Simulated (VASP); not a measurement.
# Self-consistent run: plain input against converged settings

Plain means here: the program's defaults. The error is the difference from a run with the tightest settings of the same material.

| Material | Functional | Tolerance | Energy: error (meV/atom) | Worst error over its tolerance |
|---|---|---|---|---|
| BaTe (I4mm) | PBE | energy within 2 meV/atom | 3.6 | 1.8 |
| PbS (molecule in box) | revPBE | energy within 10 meV/atom | 12 | 1.2 |
| CH₃Br (molecule in box) | PBE | energy within 10 meV/atom | 9 | 0.92 |
| HfS₂ (sheet) | PBE | energy within 10 meV/atom | 35 | 3.5 |
| Cu (I4/mmm) | PBEsol | energy within 10 meV/atom | 64 | 6.4 |
| LiTaO₃ (R3) | revPBE | energy within 10 meV/atom | 6 | 0.61 |
| PbS (Cm) | r2SCAN | energy within 2 meV/atom | 1.1 | 0.57 |
| HfO₂ (Imm2) | PBE | energy within 10 meV/atom | 8 | 0.81 |
| BaS (I4mm) | PBEsol | energy within 2 meV/atom | 5.0 | 2.5 |
| CdF₂ (Imm2) | revPBE | energy within 2 meV/atom | 8.8 | 4.4 |

6 of the 10 plain inputs miss the tolerance; the largest miss is Cu (I4/mmm), at 6.4 times it.

## A tuned input: Cu (I4/mmm), self-consistent run

PBEsol; PAW potentials Cu (PBE set).

INCAR:
```
GGA = PS
ISMEAR = 1
SIGMA = 0.4
LWAVE = False
LCHARG = False
ISIF = 2
PREC = Normal
LASPH = False
LREAL = False
ALGO = Normal
EDIFF = 0.001
NELM = 120
GGA_COMPAT = False
ENCUT = 380
NBANDS = 7
MIXPRE = 2
```

KPOINTS:
```
Automatic mesh
0
Gamma
  11 11 11
  0 0 0
```

POSCAR:
```
Cu
1.0
    0.0000000000      1.8075000000      1.8346125000
    1.8075000000      0.0000000000      1.8346125000
    1.8075000000      1.8075000000      0.0000000000
Cu
1
Direct
    0.0000000000      0.0000000000      0.0000000000
```

Commands:
```
cat potpaw_PBE.64/Cu/POTCAR > POTCAR
mpirun -np 1 vasp_std > vasp.out
```

Wall times: PBEsol relaxation (2 runs), 7.4 to 9.4 min each on one MPI rank; PBE relaxation (4 runs, 2 to 5 atoms), 8.7 to 17 min each on 1 to 2 MPI ranks; revPBE relaxation (3 runs, 2 to 10 atoms), 10 to 50 min each on 1 to 8 MPI ranks; r2SCAN relaxation (4 atoms), 52 min on 8 MPI ranks. They ran on various AMD EPYC and Intel Xeon processors. This isn't a like-for-like benchmark. The hosts were shared with other jobs, which can slow a run.
